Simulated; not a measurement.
The system is TiSe2.

```
Se Ti
1.0
     3.53600    0.00000    0.00000
    -1.76800    3.06227    0.00000
     0.00000    0.00000    6.00400
Se Ti
2 1
Direct
  0.66667 0.33333 0.74480
  0.33333 0.66667 0.25520
  0.00000 0.00000 0.00000
```

```yaml
Program: an electronic-structure code
Task: relaxation of cell and atoms
Functional: PBE
Potentials_or_basis: built-in PAW
Cutoff: "420 eV (not typed: the program's choice for these potentials)"
k_mesh: 9 × 9 × 5
Occupations: fermi-dirac, width 0.05 eV
Spin: no spin polarisation
Hubbard_terms: Ti d U = 5.3 eV
```

At the start: volume 21.67 Å³/atom.

Task: Where does the relaxation end?

Result: It ends after 12 steps and the volume is 28.15 Å³/atom (+29.9 %); space group P-3m1 (No. 164, to 0.05 Å).

The path:
| step | energy change (eV) | largest force (eV/Å) | volume (Å³) |
| --- | --- | --- | --- |
| 1 | 0.0000 | 0.2693 | 65.01 |
| 2 | -0.1811 | 0.0548 | 73.38 |
| 3 | -0.1936 | 0.0216 | 75.42 |
| 4 | -0.2029 | 0.0099 | 78.10 |
| 5 | -0.2040 | 0.0260 | 79.18 |
| 6 | -0.2040 | 0.0003 | 79.42 |
| 7 | -0.2088 | 0.0006 | 79.42 |
| 8 | -0.2105 | 0.0059 | 80.82 |
| 9 | -0.2117 | 0.0137 | 83.02 |
| 10 | -0.2118 | 0.0017 | 83.59 |
| 11 | -0.2117 | 0.0028 | 84.46 |
| 12 | -0.2122 | 0.0027 | 84.46 |

Final structure:
```yaml
crystal:
  lattice:
    - [3.70575, 0.00000, 0.00000]
    - [-1.85288, 3.20928, 0.00000]
    - [0.00000, 0.00000, 7.10148]
  atoms:
    - { symbol: Se, position: [0.66667, 0.33333, 0.78750] }
    - { symbol: Se, position: [0.33333, 0.66667, 0.21250] }
    - { symbol: Ti, position: [0.00000, 0.00000, 0.00000] }
```

Caveat: the volume moved by over 15 %; the plane-wave basis is chosen anew once the cell has moved, so the energies of steps on either side of that aren't comparable; this functional lacks dispersion, which binds the layers, so the pressure and a relaxed spacing across them are unreliable, and here the layers came unbound; the volume moved by +30 % from the deposited cell, more than functionals usually miss.

Cost: the PBE+U cell relaxation behind this (3 atoms in its input) took 44 s on 2 threads of Arm Neoverse V1, with a peak memory of 0.5 GiB. Command: `dft run input.yaml --threads 2 --pin off --max-ram 5120MiB --backend cpu --events-out ev --progress --plain --runs-dir out`. The host was shared, and the program was a development build.
